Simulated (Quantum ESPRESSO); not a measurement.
TaS2 in Quantum ESPRESSO: convergence with density cutoff

Input of the first run (density cutoff 180 Ry); the others differ in this setting and in those tied to it:

Contents of pw.in:

```
&CONTROL
  calculation = 'scf'
  prefix = 'pwscf'
  outdir = './tmp'
  pseudo_dir = './pseudo'
  tprnfor = .true.
  tstress = .true.
  disk_io = 'nowf'
/
&SYSTEM
  ibrav = 0
  nat = 6
  ntyp = 2
  ecutwfc = 45
  ecutrho = 180
  nbnd = 34
  occupations = 'smearing'
  smearing = 'mv'
  degauss = 0.00734986
/
&ELECTRONS
  conv_thr = 1.2d-09
  electron_maxstep = 120
  mixing_beta = 0.5
/
ATOMIC_SPECIES
Ta   180.9479 ta_pbe_v1.uspp.F.UPF
S     32.0600 s_pbe_v1.4.uspp.F.UPF
CELL_PARAMETERS angstrom
   3.3385202152    0.0000000000    0.0000000000
  -1.6692601076    2.8912433174    0.0000000000
   0.0000000000    0.0000000000   12.5510734900
ATOMIC_POSITIONS crystal
Ta    -0.0373670000   -0.0332120000    0.7475780000
Ta     0.0305350000    0.0279670000    0.2471510000
S      0.3188510000    0.6725100000    0.3714440000
S      0.6651590000    0.3465340000    0.8719440000
S      0.6749400000    0.3113730000    0.6252740000
S      0.3554490000    0.6936640000    0.1216290000
K_POINTS automatic
6 6 2 0 0 0
```

Potentials or basis: GBRV 1.5 PBE.

The run is started by

```bash
$ OMP_NUM_THREADS=1 pw.x -in pw.in > pw.out
```

The cell isn't the ideal one: atoms moved at random, drawn with an rms of 0.1 Å.

The cell comes from a database or a generator and needn't be the stable form of this composition.

Hardware: 1 thread of Intel(R) Xeon(R) Processor @ 2.70GHz (shared host).

```
density cutoff  energy less the tightest run, at zero smearing (meV/atom)  SCF cycles  CPU time (s)  peak memory (GiB)
        180 Ry                                                       0.01          15           220               0.34
        225 Ry                                                      -0.16          15           270               0.43
        270 Ry                                                      -0.03          15           240               0.52
        315 Ry                                                      -0.07          15           260               0.62
        360 Ry                                                      -0.01          15           260               0.69
        450 Ry                                                      -0.01          15           270               0.91
        540 Ry                                                      -0.01          15           330                1.2
        720 Ry                                                       0.00          15           340                1.7
```

Against the tightest run, the energy stays within 1 meV/atom from 180 Ry on. The tightest run that finished is the yardstick and may itself not be fully converged.

Caveat, for the tightest run too: the k mesh is coarse (spacing up to 0.36 Å⁻¹), so the values aren't converged. The run has no spin-orbit coupling, so splittings on Ta are missing.

Quantum ESPRESSO was version 7.5.
